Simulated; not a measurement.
**Ga2Se3: field gradients as cell or settings change**

More tests of how the quadrupolar parameters of Ga2Se3 respond to changes of cell, atoms or settings. The cell is a COD entry. Planned: ions relaxed at fixed cell; a check of algorithm with kind with xc; functional r2SCAN at the relaxed positions; z stretched by -3 %, ions relaxed.

Computed with an electronic-structure code (DFT, PBE, plane-wave PAW, default files, scalar-relativistic, frozen cores, as far as a step names no other, unless a step's input says otherwise).

1 further run of the same task is left out (it didn't finish).

## (1) The starting structure

The structure is monoclinic, space group Cc (No. 9). Conventional cell: a = 6.660 Å, b = 11.650 Å, c = 6.660 Å, α = 90.00°, β = 108.12°, γ = 90.00°. Ga (site symmetry 1) is surrounded by 4 Se at 2.32 to 2.47 Å. Around Ga (site symmetry 1) lie 4 Se at 2.34 to 2.48 Å. Around Se (site symmetry 1) lie 3 Ga at 2.47 Å. Around Se (site symmetry 1) lie 3 Ga at 2.42 to 2.48 Å. Se (site symmetry 1) has 2 Ga at 2.32 to 2.34 Å as nearest neighbours.

Coordinates:

```
Ga Se
1.0
     3.33000   -5.82500    0.00000
     3.33000    5.82500    0.00000
    -2.07131    0.00000    6.32971
Ga Se
4 6
Direct
  0.21310 0.72670 0.99670
  0.72670 0.21310 0.49670
  0.57980 0.42020 0.00000
  0.42020 0.57980 0.50000
  0.61610 0.10170 0.10730
  0.10170 0.61610 0.60730
  0.25040 0.41400 0.11160
  0.41400 0.25040 0.61160
  0.94810 0.78950 0.13680
  0.78950 0.94810 0.63680
```

The earlier run gave: gap on the mesh 1.20 eV, largest force 0.485 eV/Å, pressure 3.0 GPa.

Like atoms gathered into sites:

```tsv
site	atoms	first shell	V_zz (10²¹ V/m²)	η	C_Q (MHz)
Ga1	1, 2	4 Se at 2.32–2.47 Å	-5.33	0.19	-13.8 (⁷¹Ga)
Ga3	3, 4	4 Se at 2.34–2.48 Å	-4.90	0.21	-12.7 (⁷¹Ga)
Se5	5, 6	3 Ga at 2.47 Å	-18.35	0.06	–
Se7	7, 8	3 Ga at 2.42–2.48 Å	-16.31	0.07	–
Se9	9, 10	2 Ga at 2.32–2.34 Å, angle 104°	-31.5	0.44	–
```

V_zz is the principal component of the electric field gradient with the largest magnitude, η = (V_xx − V_yy)/V_zz and C_Q = eQV_zz/h. Quadrupole moments are those of Pyykkö's year-2017 table. A dash under C_Q marks elements without a common quadrupolar isotope.

## (2) Ions relaxed at fixed cell

input.yaml reads:

```yaml
crystal:
  lattice:
    - [3.33, -5.825, 0.0]
    - [3.33, 5.825, 0.0]
    - [-2.07131, 0.0, 6.32971]
  atoms:
    - { symbol: Ga, position: [0.2131, 0.7267, 0.9967] }
    - { symbol: Ga, position: [0.7267, 0.2131, 0.4967] }
    - { symbol: Ga, position: [0.5798, 0.4202, 0.0] }
    - { symbol: Ga, position: [0.4202, 0.5798, 0.5] }
    - { symbol: Se, position: [0.6161, 0.1017, 0.1073] }
    - { symbol: Se, position: [0.1017, 0.6161, 0.6073] }
    - { symbol: Se, position: [0.2504, 0.414, 0.1116] }
    - { symbol: Se, position: [0.414, 0.2504, 0.6116] }
    - { symbol: Se, position: [0.9481, 0.7895, 0.1368] }
    - { symbol: Se, position: [0.7895, 0.9481, 0.6368] }
kpoints:
  mp_grid: { grid: [8, 8, 7] }
scf:
  occupations: { method: fermi_dirac, width: 0.02 }
hamiltonian:
  xc: pbe
  pseudopotentials: { kind: paw, frozen_core: stored }
output:
  forces: true
  stress: true
  populations: true
  efg: { quadrupole_moments_barn: { Ga: 0.107 } }
  write_density: true
  write_potential: true
  elf: true
  volumetric_format: npy
relax:
  f_tol: 0.02
  max_steps: 60
```

Run with:

```bash
$ dft run input.yaml --threads 4 --pin off --max-ram 8192MiB --backend cpu --events-out ev --progress --plain --runs-dir out
```

Standard output:

```text
Warning: output.stress: scf.convergence.dr2_threshold = 1e-7 eV (the SCF's general default) is looser than the 1e-9 eV advised for a printed stress (1e-10 eV for each atom of the cell: 10). What an SCF threshold leaves in a stress goes as its square root, and in the free energy as the threshold itself, and one threshold admits the most on a small cell: of the crystals measured, under no hybrid functional and no lock of the moments, on runs that ended without the residual-converged pass, on stresses that held no estimate of that error, the worst erred by over 100 MPa in a component at 1e-7 eV an atom and by under 5 at 1e-10. Every solve of this run answers to scf.convergence.dr2_threshold, and the tensor of one is reported: a single SCF on the reported geometry and on this run's grids (its basis.xc_grid and basis.ecutrho_ratio typed), with scf.convergence.dr2_threshold at 1e-9 eV or tighter, prints it and tightens no other solve. Else set scf.convergence.dr2_threshold to 1e-9 eV or tighter. The threshold is an SCF's pass mark: one that does not reach it within its budget of iterations ends unconverged, or closes short of it on a stop that the run arms, and scf.convergence.dr2_threshold's page says what that costs each kind of run
Warning: RAYON_NUM_THREADS=4 ignored (pool sized by the plan → 4); use --threads N
Engine: dft, x86_64-unknown-linux-gnu
Pseudopotentials: kind: paw
Pseudopotential: Ga, paw, valence charge 13, recommended cutoff 420 eV (normal), Ga.paw
Pseudopotential: Se, paw, valence charge 16, recommended cutoff 420 eV (normal), Se.paw
Functional definition: PBE
  parameter kappa = 0.804
  parameter beta = 0.06672455060314922
  exchange = pbe_x(kappa = kappa, mu = beta*pi^2/3)
  correlation = pbe_c(beta = beta)
Crystal: 10 atoms, lattice volume = 245.558 Å³
Basis set: ecut = 420 eV, 4803 PW (Γ), exchange–correlation on 90×90×90 points (8 copies of the dense FFT grid, shifted against one another)
Bands: 89, of which v1, the nominal top of the filled ones, is band 74 counted from 1 (73 counted from 0)
Symmetry: 2 space group operations
Space group: Cc (ITA 9), of the structure as read, at distance tolerance 6.3e-5 Å
k-points: 129 of 448 (time reversal used)
Non-local potential: Ga, projectors of the file, l = 0: 2, l = 1: 2, l = 2: 3, l = 3: 1
Non-local potential: Se, projectors of the file, l = 0: 2, l = 1: 2, l = 2: 3, l = 3: 1
PAW form: soft (Blöchl's): semilocal exchange-correlation on the pseudo side does not see the compensation charge
PAW one-centre angular grid: Ga, 590 points (default); XC on 64 Gauss nodes
PAW one-centre angular grid: Se, 590 points (default); XC on 64 Gauss nodes
Initial density: superposition of atomic densities (neutral atoms: chi_scale 0, normalization atom), corrected by the library's trained network
Initial wavefunctions: pseudopotential atomic-orbital guess
Functional: x = pbe(κ = 0.804, μ = 0.2195149727645171), c = pbe(β = 0.06672455060314922)
SCF iter   1: F=—  HF=-47952.289978 eV  |F-HF|=—  |Δ(HF+E_count)|=         —  Δρ=8.64e-4  dr2=1.83e-3  ethr=1.77e-3  ⟨swp⟩=6.0  Hψ=41721  notcnv=0  defer=1
preconditioner: auto → Resta (q_TF=auto, 2.508 Å⁻¹)  ε∞=3.4  [insulator: Δε(μ)=1.193 eV  Ē_g=14.289 eV  σ=0.020 eV  W_gap=1.00  n_scr=64 (ndim 8)  ℏωp=22.2 eV  f_vac=0.076  D(μ)=0.00/eV (n_scr^D=0)  ε∞_Penn≈3.4]
SCF iter   2: F=—  HF=-47952.286578 eV  |F-HF|=—  |Δ(HF+E_count)|=   3.40e-3  Δρ=6.83e-4  dr2=6.97e-4  ethr=1.24e-6  ⟨swp⟩=2.0  Hψ=20421  notcnv=0  defer=818
SCF iter   3: F=—  HF=-47952.286567 eV  |F-HF|=—  |Δ(HF+E_count)|=   1.12e-5  Δρ=2.90e-4  dr2=1.66e-4  ethr=4.71e-7  ⟨swp⟩=2.0  Hψ=15399  notcnv=0  defer=818
SCF iter   4: F=—  HF=-47952.286705 eV  |F-HF|=—  |Δ(HF+E_count)|=   1.37e-4  Δρ=1.20e-4  dr2=3.75e-5  ethr=1.12e-7  ⟨swp⟩=2.0  Hψ=12874  notcnv=0  defer=818
iter 5 did not close the SCF: its close was put off for the readings that it lacked (scf_convergence_deferred on its scf_iter line)
SCF iter   5: F=-47952.286731 eV  HF=-47952.286735 eV  |F-HF|=4.02e-6  |Δ(HF+E_count)|=   3.07e-5  Δρ=6.17e-5  dr2=7.05e-6  ethr=2.54e-8  ⟨swp⟩=3.0  Hψ=18604  notcnv=0  defer=818
SCF iter   6: F=-47952.286736 eV  HF=-47952.286737 eV  |F-HF|=2.43e-7  |Δ(HF+E_count)|=   1.18e-6  Δρ=2.28e-5  dr2=9.53e-7  ethr=4.77e-9  ⟨swp⟩=7.0  Hψ=79828  notcnv=0
SCF 1 converged in 6 iterations: F = -47952.286736 eV  dr2 = 9.53e-7
relax step   1: F+E_penalty+E_count = -47952.28673630 eV  Δ(F+E_penalty+E_count) = +0.000e0 eV  max|allowed force component| = 4.108e-1 eV/Å  Δτ_max = 0.0000 Å  (6 SCF iters, dr2 threshold 1.00e-5 eV, accepted)
[... 11 lines left out ...]
relax step   2: F+E_penalty+E_count = -47952.33518385 eV  Δ(F+E_penalty+E_count) = -4.845e-2 eV  max|allowed force component| = 1.112e-1 eV/Å  Δτ_max = 0.0613 Å  (6 SCF iters, dr2 threshold 1.05e-5 eV, accepted)
[... 7 lines left out ...]
relax step   3: F+E_penalty+E_count = -47952.33991108 eV  Δ(F+E_penalty+E_count) = -4.727e-3 eV  max|allowed force component| = 2.608e-2 eV/Å  Δτ_max = 0.0260 Å  (5 SCF iters, dr2 threshold 7.73e-7 eV, accepted)
[... 8 lines left out ...]
relax step   4: F+E_penalty+E_count = -47952.34021417 eV  Δ(F+E_penalty+E_count) = -3.031e-4 eV  max|allowed force component| = 1.052e-2 eV/Å  Δτ_max = 0.0084 Å  (6 SCF iters, accepted)
NSCF: frozen V_eff on 129 k-points
the band table was solved once a step of the walk had ended and its energy, with any forces and stress, was formed, with the checks that follow a solve (53137 applications of the Hamiltonian). They found nothing against the state; the energy, forces and stress were not computed again (output.eigenvalues in the input reference)
SCF converged after 6 iterations
Free energy (F): -47952.340214 eV
Harris-Foulkes:  -47952.340214 eV  (|F-HF|=2.31e-9)
Internal energy: -47952.340214 eV  (E = F + TS)
E sigma→0 (E₀):  -47952.340214 eV
Fermi energy:    7.676466 eV
--- Per-component energies (eV) ---
  E_band       = -2646.305661
  E_kinetic    = 1171.832173
  E_local      = -23533.564841  (includes V_loc(G=0)·N_el)
  E_nonlocal   = -1870.407240
  E_hartree    = 11372.434551
  E_xc         = -899.645018
  E_vxc        = -818.443045  (∫ρ·V_xc dr)
  E_paw        = -19428.580388  (= ΣΔE_a)
  E_vpaw       = -340.592053  (= ΣTr[D̂ρ^β])
  E_aug_tail   = -0.003915  (compensation charges beyond the density's cutoff)
  E_ewald      = -14764.405537
  E_smearing   = -0.000000  (= −TS)
  E_closure    = -0.000000  (closes the sum)
  Σ components = -47952.340214   (vs F -47952.340214, Δ=0.00e0)
--- Forces (eV/Å), atoms counted from 1 ---
  atom   1  Ga     0.00631848    -0.00038528    -0.00859479
  atom   2  Ga     0.00631848     0.00038528    -0.00859479
  atom   3  Ga    -0.01051304     0.00549068     0.00174620
  atom   4  Ga    -0.01051304    -0.00549068     0.00174620
  atom   5  Se     0.00085535    -0.00110154     0.00384382
  atom   6  Se     0.00085535     0.00110154     0.00384382
  atom   7  Se    -0.00103896    -0.00139445     0.00375979
  atom   8  Se    -0.00103896     0.00139445     0.00375979
  atom   9  Se     0.00439049    -0.00268210    -0.00077176
  atom  10  Se     0.00439049     0.00268210    -0.00077176
  max |Σ_I F_I| component: 3.35e-5 eV/Å
--- Stress (GPa, compression-positive) ---
        2.105721       0.000000      -0.228006
        0.000000       2.215527       0.000000
       -0.228007       0.000000       1.773291
  P = ⅓ Tr σ = 2.0315 GPa (20.315 kbar)
--- PAW observables at the nuclei: V_zz in 10²¹ V/m², potentials from the cell's mean, atoms counted from 1 ---
  atom   1  Ga V_zz =    -4.248540   η = 0.3659   by run symmetry: allowed   C_q = -10.9920 MHz
            electrostatic potential = -4129.376521 V   contact ρ = none
  atom   2  Ga V_zz =    -4.248540   η = 0.3659   by run symmetry: allowed   C_q = -10.9920 MHz
            electrostatic potential = -4129.376521 V   contact ρ = none
  atom   3  Ga V_zz =    -4.911289   η = 0.1698   by run symmetry: allowed   C_q = -12.7067 MHz
            electrostatic potential = -4129.365318 V   contact ρ = none
  atom   4  Ga V_zz =    -4.911289   η = 0.1698   by run symmetry: allowed   C_q = -12.7067 MHz
            electrostatic potential = -4129.365318 V   contact ρ = none
  atom   5  Se V_zz =   -16.838961   η = 0.0730   by run symmetry: allowed
            electrostatic potential = -4708.969158 V   contact ρ = none
  atom   6  Se V_zz =   -16.838961   η = 0.0730   by run symmetry: allowed
            electrostatic potential = -4708.969158 V   contact ρ = none
  atom   7  Se V_zz =   -15.385148   η = 0.0323   by run symmetry: allowed
            electrostatic potential = -4708.941273 V   contact ρ = none
  atom   8  Se V_zz =   -15.385148   η = 0.0323   by run symmetry: allowed
            electrostatic potential = -4708.941273 V   contact ρ = none
  atom   9  Se V_zz =   -32.518853   η = 0.3682   by run symmetry: allowed
            electrostatic potential = -4709.717758 V   contact ρ = none
  atom  10  Se V_zz =   -32.518853   η = 0.3682   by run symmetry: allowed
            electrostatic potential = -4709.717758 V   contact ρ = none
--- Band table (eV; the first three rows and the last of 129) ---
  k-point 0: bands = ["-40.4673", "-40.4672", "-40.4668", "-40.4666", "-40.4398", "-40.4397", "-40.4389", "-40.4387", "-40.4045", "-40.4045", "-40.4020", "-40.4020", "-40.3816", "-40.3814", "-40.3712", "-40.3712", "-40.3682", "-40.3682", "-40.3467", "-40.3466", "-39.7502", "-39.7501", "-39.7458", "-39.7458", "-39.6206", "-39.6205", "-39.5868", "-39.5868", "-39.5588", "-39.5587", "-8.0031", "-7.9759", "-7.9707", "-7.9406", "-7.9006", "-7.8025", "-7.7986", "-7.7929", "-7.7887", "-7.7783", "-7.7641", "-7.7616", "-7.7420", "-7.7353", "-7.7309", "-7.7306", "-7.7227", "-7.7158", "-7.7129", "-7.7069", "-6.9426", "-5.5447", "-5.3971", "-5.3277", "-4.8314", "-4.7408", "0.3378", "0.3470", "0.4575", "2.2140", "2.8555", "3.0154", "3.0810", "3.6103", "3.7479", "4.3904", "4.5200", "4.8404", "5.4256", "6.0103", "6.1361", "6.5669", "6.9245", "7.1220", "8.2178", "8.7372", "9.5115", "10.0284", "11.2953", "11.6252", "11.6254", "11.8516", "11.9100", "12.2899", "12.4631", "12.6607", "13.2034", "13.5681", "13.7404"]
[... 3 lines left out ...]
--- Relaxed structure (4 steps of the walk, 4 accepted, 0 SCFs on fresh bases) ---
  F+E_penalty+E_count = -47952.34021417 eV   max|allowed force component| = 1.052e-2 eV/Å
  atoms:
    - { symbol: Ga, position: [0.21779887692509609, 0.7226140849275522, 0.9951766876925333] }
    - { symbol: Ga, position: [0.7226140849275523, 0.21779887692509617, 0.4951766876925334] }
    - { symbol: Ga, position: [0.5860671438818372, 0.41479824306582563, -0.0016750573845597772] }
    - { symbol: Ga, position: [0.4147982430658256, 0.5860671438818371, 0.4983249426154402] }
    - { symbol: Se, position: [0.6241683378996341, 0.09657862455407978, 0.10600600593256826] }
    - { symbol: Se, position: [0.09657862455407978, 0.6241683378996341, 0.6060060059325681] }
    - { symbol: Se, position: [0.2494954767342903, 0.40616870500467805, 0.11196182605106662] }
    - { symbol: Se, position: [0.40616870500467805, 0.2494954767342903, 0.6119618260510666] }
    - { symbol: Se, position: [0.9510548998926451, 0.7908556071143615, 0.1409305377083914] }
    - { symbol: Se, position: [0.7908556071143615, 0.9510548998926451, 0.6409305377083914] }
--- Löwdin populations: 10 sites ---
  site symbol       q [e]
     0     Ga     12.8146
     1     Ga     12.8146
     2     Ga     12.8077
     3     Ga     12.8077
     4     Se     16.0208
     5     Se     16.0208
     6     Se     16.0293
     7     Se     16.0293
     8     Se     16.1587
     9     Se     16.1587
  spilling = 0.002282 (of n_electrons = 148.000000)
```

Wall time 2.1 min (4 threads of Intel Xeon 6975P-C (Granite Rapids), shared host); peak memory 2.5 GiB.

The steps of the relaxation:

| step | energy change (eV) | largest force component (eV/Å) |
| --- | --- | --- |
| 1 | 0.0000 | 0.411 |
| 2 | -0.0484 | 0.111 |
| 3 | -0.0532 | 0.026 |
| 4 | -0.0535 | 0.011 |

Atom 6 and its like (Se) moved farthest, 0.078 Å; the mean move was 0.056 Å.

State: gap on the mesh 1.10 eV, largest force 0.012 eV/Å, pressure 2.0 GPa.

Against step 1 (V_zz in 10²¹ V/m²):

| site | atoms | V_zz, step 1 | V_zz, step 2 | η, step 1 | η, step 2 |
| --- | --- | --- | --- | --- | --- |
| Ga1 | 1, 2 | -5.33 | -4.25 | 0.19 | 0.37 |
| Ga3 | 3, 4 | -4.90 | -4.91 | 0.21 | 0.17 |
| Se5 | 5, 6 | -18.35 | -16.84 | 0.06 | 0.07 |
| Se7 | 7, 8 | -16.31 | -15.39 | 0.07 | 0.03 |
| Se9 | 9, 10 | -31.5 | -32.5 | 0.44 | 0.37 |

Site by site (atoms counted from 1):

| site | atoms | first shell | V_zz (10²¹ V/m²) | η | C_Q (MHz) |
| --- | --- | --- | --- | --- | --- |
| Ga1 | 1, 2 | 4 Se at 2.36–2.48 Å | -4.25 | 0.37 | -11.0 (⁷¹Ga) |
| Ga3 | 3, 4 | 4 Se at 2.35–2.47 Å | -4.91 | 0.17 | -12.7 (⁷¹Ga) |
| Se5 | 5, 6 | 3 Ga at 2.47–2.48 Å | -16.84 | 0.07 | – |
| Se7 | 7, 8 | 3 Ga at 2.46–2.47 Å | -15.39 | 0.03 | – |
| Se9 | 9, 10 | 2 Ga at 2.35–2.36 Å, angle 102° | -32.5 | 0.37 | – |

Direction of the V_zz axis (Cartesian unit vector):

| site | atom | x | y | z |
| --- | --- | --- | --- | --- |
| Ga1 | 1 | -0.41 | 0.83 | 0.39 |
| Ga3 | 3 | 0.92 | -0.04 | 0.40 |
| Se5 | 5 | -0.46 | 0.85 | 0.27 |
| Se7 | 7 | 0.96 | 0.03 | 0.27 |
| Se9 | 9 | -0.32 | -0.53 | 0.79 |

The sizes of the gradients above 0.15 moved by 6 % in the median, 20 % at the site that moves most (small gradients counted from 0.15; Ga1, -5.33 to -4.25). With rigid cores the core electrons don't respond to the crystal's field.

Axes a, b and c in the maps are those of this run's conventional cell (a, b, c = 6.660, 11.650, 6.660 Å).

Density in a lattice plane of the grid's cell (edges 6.66 and 6.66 Å, at 0.078 of the third edge), which holds Ga and Se.

Ten even steps from ' ' (0.01 e/Å³) to '@' (44.87 e/Å³):
```
                                ::::            
                              --##++..          
                              --++::            
                                                
                                                
                                                
                                                
                                                
                      ..--::                    
                      ==@@==                    
                      ::--..                    
    ..==--..                                    
    ==%%==                                      
    ::::..                                      
                                                
                                                
                                                
                                                
                                                
                                                
```
Columns run along the first of these edges and rows up along the second, over one cell in 24 and 20 even steps from the bottom left corner. Atoms in the plane (fractional): Ga at (0.50, 0.50), Se at (0.67, 0.89), Se at (0.13, 0.36).

ELF in the same plane.

Ten even steps from ' ' (0.01) to '@' (0.87):
```
                    ..==**%%%%##++++%%@@@@%%==  
                    ::++##%%##--..--##@@@@%%::  
                    --**##%%**--::++@@@@@@**..  
                  ..--**##%%%%####%%@@@@##::    
                  ..--++##%%@@@@@@%%%%**--      
                  ..::++**##%%%%##**++::        
        ..........::::--------====--..          
  ..--==++++++==----::::....::::::::..          
--++##%%%%####**++--::..    ..::::::..        ..
**%%@@@@%%%%%%%%++--..  ::  ..::::::..        --
%%@@@@%%####%%%%**--..    ..::::::..        ::++
%%%%**----**%%%%**--::::::::::::::..        --##
%%##--..--**%%%%**--::::::::::::..        ..++##
@@%%****##%%%%##++--::::::....            ::++%%
@@@@@@@@@@@@%%++--......                  ::++%%
@@@@@@@@@@%%++::..                        ..--##
##%%%%##++--..                    ......    ..--
::::::....                ..::--==++**++--..    
                        ::--++**##%%%%%%%%++..  
                      ::==**##%%%%%%@@@@@@%%--  
```
Columns run along the first of these edges and rows up along the second, over one cell in 24 and 20 even steps from the bottom left corner. Atoms in the plane (fractional): Ga at (0.50, 0.50), Se at (0.67, 0.89), Se at (0.13, 0.36).

Both are smooth fields of the valence electrons: close to the nuclei they are not physical.

The highest ELF values outside the cores: 0.89 beside Se, off the lines to its neighbours, 0.9 Å from Se; 0.81 on the Se–Ga line, 0.9 Å from Se; 0.80 in the shell around Se, 0.8 Å from Se.

[end of part 1 of 4]
